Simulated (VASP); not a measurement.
BaMoO3:

```
Ba Mo O
1.0
     4.04840    0.00000    0.00000
     0.00000    4.04840    0.00000
     0.00000    0.00000    4.04840
Ba Mo O
1 1 3
Direct
  0.50000 0.50000 0.50000
  0.00000 0.00000 0.00000
  0.00000 0.50000 0.00000
  0.00000 0.00000 0.50000
  0.50000 0.00000 0.00000
```

The cell comes from a database or a generator and needn't be the stable form of this composition.

| Item | Value |
| --- | --- |
| Program | VASP 6.6.1 |
| Task | relaxation of cell and atoms |
| Functional | PBEsol |
| Potentials or basis | VASP PAW PBE potentials, release 64 (Ba_sv, Mo_sv, O) |
| Cutoff | 600 eV |
| k mesh | 10 × 10 × 10 |
| Occupations | methfessel-paxton, width 0.1 eV |
| Spin | no spin polarisation |

At the start: pressure -3.7 GPa; volume 13.27 Å³/atom.

Q: How do energy, volume and symmetry change on relaxing?

A: Over 3 steps the energy falls by 3.1 meV/atom and the volume is 13.01 Å³/atom (-2.0 %); space group Pm-3m (No. 221, to 0.05 Å).

Step by step:
| step | energy change (eV) | largest force (eV/Å) | pressure (GPa) | volume (Å³) |
| --- | --- | --- | --- | --- |
| 1 | 0.0000 | 0.0000 | -3.72 | 66.35 |
| 2 | 0.0099 | 0.0000 | 5.19 | 63.44 |
| 3 | -0.0155 | 0.0000 | -0.02 | 65.05 |

Final structure:
```cif
data_structure
_symmetry_space_group_name_H-M 'P 1'
_symmetry_Int_Tables_number 1
_cell_length_a 4.0218
_cell_length_b 4.0218
_cell_length_c 4.0218
_cell_angle_alpha 90.000
_cell_angle_beta 90.000
_cell_angle_gamma 90.000
_cell_volume 65.05
loop_
_atom_site_label
_atom_site_type_symbol
_atom_site_fract_x
_atom_site_fract_y
_atom_site_fract_z
_atom_site_occupancy
Ba1 Ba 0.50000 0.50000 0.50000 1
Mo1 Mo 0.00000 0.00000 0.00000 1
O1 O 0.00000 0.50000 0.00000 1
O2 O 0.00000 0.00000 0.50000 1
O3 O 0.50000 0.00000 0.00000 1
```

Caveat: the PAW data sets were made with another functional, which shifts forces and pressure a little.

The PBEsol cell relaxation behind this (5 atoms in its input) needed 52 s of wall time on 2 MPI ranks of AMD EPYC 9R45 (Zen 5). Command: `mpirun -np 2 vasp_std > vasp.out`. The host was shared with other jobs.
